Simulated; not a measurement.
Crystal: Cu.

```
CELL_PARAMETERS angstrom
0.00000 1.80750 1.80750
1.80750 0.00000 1.80750
1.80750 1.80750 0.00000
ATOMIC_POSITIONS crystal
Cu 0.00000 0.00000 0.00000
```

Base run:

- Program: an electronic-structure code
- Functional: r2SCAN
- Potentials or basis: all-electron LAPW, scalar-relativistic
- Cutoff: 295 eV (chosen from the basis error)
- Basis error allowed: 0.001 eV/atom
- k mesh: 13 × 13 × 13
- Occupations: fermi-dirac, width 0.05 eV
- Spin: no spin polarisation

Its results: pressure -5.0 GPa.

Question: The run is repeated on the same cell with these changes: functional from r2SCAN to LDA. What comes out?

Answer: Pressure -12.7 GPa.

Cost: of two timed runs behind this, the shorter took 5 s of wall time and the longer 5.9 s, on one thread of Intel Xeon 6975P-C (Granite Rapids). The hosts were shared, and the program was a development build.
